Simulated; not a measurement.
## Structure relaxation of BaGa2H2

The calculation used DFT PBE, scalar-relativistic, plane waves, PAW. Cutoff 420 eV, Γ-centred k mesh, Gaussian smearing, no spin polarisation in the final step.

This is the end of a relaxation of cell and atoms.

```
CELL_PARAMETERS angstrom
4.55355 0.00000 0.00000
-2.27678 3.94349 0.00000
0.00000 0.00000 4.94369
ATOMIC_POSITIONS crystal
Ba 0.00000 0.00000 0.00000
Ga 0.33333 0.66667 0.46995
Ga 0.66667 0.33333 0.53005
H 0.33333 0.66667 0.12602
H 0.66667 0.33333 0.87398
```

Energies over the elements count from the elements' standard structures at the same level (H₂ as a molecule), with no empirical corrections.

Q: What space group does it have?

A: P-3m1 (No. 164). Conventional cell: a = 4.554 Å, c = 4.944 Å. Ba is coordinated by 6 H at 2.70 Å; Ga has 1 H at 1.70 Å; around H lie 1 Ga at 1.70 Å.

Q: What is its formation energy per atom?

A: -0.45 eV/atom.

Q: Is it a metal?

A: Yes, bands cross the Fermi level on the 12×12×8 mesh.

The final run used a 12×12×8 mesh on its 5-atom cell and 0.10 eV smearing. The k mesh leaves about 4 meV/atom of noise in metals.

Cost: 2 runs of about 0.7 core-minutes in all, on Intel Xeon 6975P-C (Granite Rapids) (shared hosts).